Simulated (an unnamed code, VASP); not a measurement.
Given: the input of a run of VASP 6.6.1 on HfO2.

INCAR

```
SYSTEM = HfO2
ALGO     = Normal         ! electronic algorithm
EDIFF    = 1E-7           ! SCF threshold, eV
EDIFFG   = -0.01          ! ionic threshold
ENCUT    = 900            ! plane-wave cutoff, eV
GGA      = PE             ! functional
IBRION   = 2              ! ionic algorithm
ISIF     = 3              ! what is computed and relaxed
ISMEAR   = -1             ! smearing method
LASPH    = .TRUE.         ! aspherical terms in the spheres
LCHARG   = .FALSE.        ! write CHGCAR
LREAL    = .FALSE.        ! projectors in reciprocal space
LWAVE    = .FALSE.        ! write WAVECAR
NELM     = 60             ! most SCF steps
NSW      = 60             ! ionic steps
PREC     = Accurate       ! precision mode
SIGMA    = 0.05           ! smearing width, eV
```

File KPOINTS:

```
k-points
0
G
  4 6 3
  0 0 0
```

Contents of POSCAR:

```
HfO2
1.0
    5.5563950000      0.0000000000      0.0000000000
    0.0000000000      3.3335970000      0.0000000000
    0.0000000000      0.0000000000      6.5049950000
Hf O
4 8
Direct
    0.7486820000      0.7500000000      0.6078710000
    0.2513180000      0.2500000000      0.3921290000
    0.2486820000      0.7500000000      0.8921290000
    0.7513180000      0.2500000000      0.1078710000
    0.6394990000      0.2500000000      0.4234000000
    0.3605010000      0.7500000000      0.5766000000
    0.1394990000      0.2500000000      0.0766000000
    0.8605010000      0.7500000000      0.9234000000
    0.5207940000      0.2500000000      0.8414530000
    0.4792060000      0.7500000000      0.1585470000
    0.0207940000      0.2500000000      0.6585470000
    0.9792060000      0.7500000000      0.3414530000
```

Potentials or basis: VASP PAW PBE potentials, release 64 (Hf_pv, O).

The run is started by

```sh
$ cat potpaw_PBE.64/Hf_pv/POTCAR potpaw_PBE.64/O/POTCAR > POTCAR
$ mpirun -np 1 vasp_std > vasp.out
```

Set up the same calculation for the unnamed code. Potentials there: unnamed-code PAW.

As run (the cutoff follows the program's own potentials):

File input.yaml:

```yaml
crystal:
  lattice:
    - [5.556395, 0.0, 0.0]
    - [0.0, 3.333597, 0.0]
    - [0.0, 0.0, 6.504995]
  atoms:
    - { symbol: Hf, position: [0.748682, 0.75, 0.607871] }
    - { symbol: Hf, position: [0.251318, 0.25, 0.392129] }
    - { symbol: Hf, position: [0.248682, 0.75, 0.892129] }
    - { symbol: Hf, position: [0.751318, 0.25, 0.107871] }
    - { symbol: O, position: [0.639499, 0.25, 0.4234] }
    - { symbol: O, position: [0.360501, 0.75, 0.5766] }
    - { symbol: O, position: [0.139499, 0.25, 0.0766] }
    - { symbol: O, position: [0.860501, 0.75, 0.9234] }
    - { symbol: O, position: [0.520794, 0.25, 0.841453] }
    - { symbol: O, position: [0.479206, 0.75, 0.158547] }
    - { symbol: O, position: [0.020794, 0.25, 0.658547] }
    - { symbol: O, position: [0.979206, 0.75, 0.341453] }
hamiltonian:
  xc: pbe
  pseudopotentials: { kind: paw }
kpoints:
  mp_grid: { grid: [4, 6, 3] }
scf:
  occupations: { method: fermi_dirac, width: 0.05 }
output:
  forces: true
  stress: true
  eigenvalues: true
relax:
  f_tol: 0.01
  max_steps: 40
  cell: { stress_tol: 0.05 }
```

Potentials or basis: unnamed-code PAW.

The run is started by

```console
$ dft run input.yaml --threads 4 --pin off --max-ram 11264MiB --backend cpu --events-out ev --progress --plain --runs-dir out
```

Both were run:

|  | VASP | unnamed code | unnamed code less VASP |
| --- | --- | --- | --- |
| gap on the k mesh at the Fermi level, each at its own relaxed structure (eV) | 3.41 | 3.44 | +0.033 |
| relaxed volume (Å³/atom) | 10.03 | 10.17 | +0.139 |
| relaxed cell length with the largest relative difference (Å) | 3.332 | 3.349 | +0.0168 |
| energy change over the relaxation (meV/atom) | 0 | -1 | -1.2 |

The two sets of potentials don't hold the same shells in valence.

Caveats: spin-orbit coupling is left out, which moves the levels of the heavy elements; an odd mesh through Γ misses points on the zone boundary, where band edges often lie (VASP); odd divisions of the mesh miss points on the zone boundary, where band edges often lie, so the gap on the mesh can be too wide (unnamed code); the plane-wave basis is chosen anew once the cell has moved, so the energies of steps on either side of that aren't comparable (unnamed code); the pressure holds a Pulay correction of +0.9 GPa for the finite cutoff (unnamed code). As with any semilocal functional, this PBE gap is likely too small.

Cost of the runs:

- unnamed code: 32 s of wall time on 4 threads of an Arm Neoverse V2, started by `dft run input.yaml --threads 4 --pin off --max-ram 11264MiB --backend cpu --events-out ev --progress --plain --runs-dir out`.

Each time is that of a single run on a shared host, so it is rough. The unnamed code's time covers its whole relaxation, of 7 steps. The unnamed code was a development build.
